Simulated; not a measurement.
Input and command of a plane-wave DFT calculation:

```yaml
crystal:
  lattice:
    - [3.3616091654, 0.0, 0.0]
    - [-1.6808045827, 2.9112389348, 0.0]
    - [0.0, 0.0, 5.6836718679]
  atoms:
    - { symbol: Si, position: [0.3333333333, 0.6666666667, 0.0664185783] }
    - { symbol: Si, position: [0.6666666667, 0.3333333333, 0.5664185783] }
    - { symbol: Si, position: [0.3333333333, 0.6666666667, 0.4335814217] }
    - { symbol: Si, position: [0.6666666667, 0.3333333333, 0.9335814217] }
basis:
  ecutwfc: 420
kpoints:
  mp_grid: { grid: [12, 12, 8] }
hamiltonian:
  xc: pbe
scf:
  occupations: { method: gaussian, width: 0.1 }
output:
  forces: true
  stress: true
  eigenvalues: true
  write_density: true
  write_potential: true
  elf: true
  volumetric_format: npy
relax:
  adjacent_minimum: "off"
  f_tol: 0.008
  max_steps: 50
  cell: { stress_tol: 0.08, p_target: 90.0 }
```

```bash
dft run input.yaml --threads 1 --pin off --max-ram 2560MiB --backend cpu --events-out ev --progress --plain --runs-dir out
```

Processor: AMD EPYC 9R14 (Zen 4), 1 thread, on a host shared with other jobs.

Estimate time, memory and problem size.

About 40 s on 1 thread of AMD EPYC 9R14 (Zen 4), on a shared host, peak memory 0.43 GiB. It solves 12 bands at 95 k points (the mesh reduced by the symmetry that the task leaves, which can be less than the crystal's) with about 761 plane waves (on the last cell), in 118 SCF iterations over 20 ionic steps.
